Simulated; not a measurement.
Computed properties of InPd₃

```
In Pd
1.0
    -2.06615    2.06615    3.75950
     2.06615   -2.06615    3.75950
     2.06615    2.06615   -3.75950
In Pd
1 3
Cartesian
  0.0000 0.0000 0.0000
  0.0000 2.0662 1.8797
  2.0662 0.0000 1.8797
  0.0000 0.0000 3.7595
```

Atom numbers follow the list: In1, Pd2, Pd3, Pd4.

The cell is the one relaxed in the Materials Project (mp-1007664), not relaxed further here; entries there can be hypothetical.

Spin polarisation is left out, and whether a magnetic state lies lower isn't shown here.

Spin–orbit coupling is left out, though it moves levels of the heavy atoms by tenths of an eV or more.

Levels of theory: DFT, r2SCAN, all-electron LAPW, scalar-relativistic; DFT, r2SCAN, PAW with the program's default frozen-core files, scalar-relativistic.

For LAPW: a Γ-centred 12×12×12 k mesh, Fermi–Dirac smearing of 0.05 eV, basis error target 0.5 meV/atom, no spin polarisation. PAW takes a cutoff of 500 eV at this cell (files made with PBE, cores remade for this functional). The runs share mesh, smearing and spin set-up. Values come from LAPW unless marked.

* Pressure at this cell: -0.55 GPa
* Band gap: none: with an odd electron count and no spin polarisation the bands can't all be full, a metal in this set-up (spin order or a larger cell could open a gap)
* Stress xx, yy, zz (compression positive): -0.59, -0.59, -0.48 GPa
* Density of states at the Fermi level (0.2 eV bin): 1.48 states/eV per cell
* Löwdin charges (with 0.35 e of the cell spilling out of the atomic basis, so their sizes and signs hang on that basis): In1 -1.32, Pd2 0.55, Pd4 0.57 e
* Bader charges (from the PAW run): In1 +0.82, Pd2 -0.29, Pd4 -0.24 e
* Volume per atom: 108.3 bohr³

Cost: of two timed runs behind this (inputs of 4 atoms), the shorter took 2.1 min of wall time and the longer 7.5 min, on one thread (processor not recorded). Launch command: `dft run input.yaml --threads 1 --pin off --max-ram 4096MiB --backend cpu --events-out ev --progress --plain --runs-dir out`. The program was a development build.
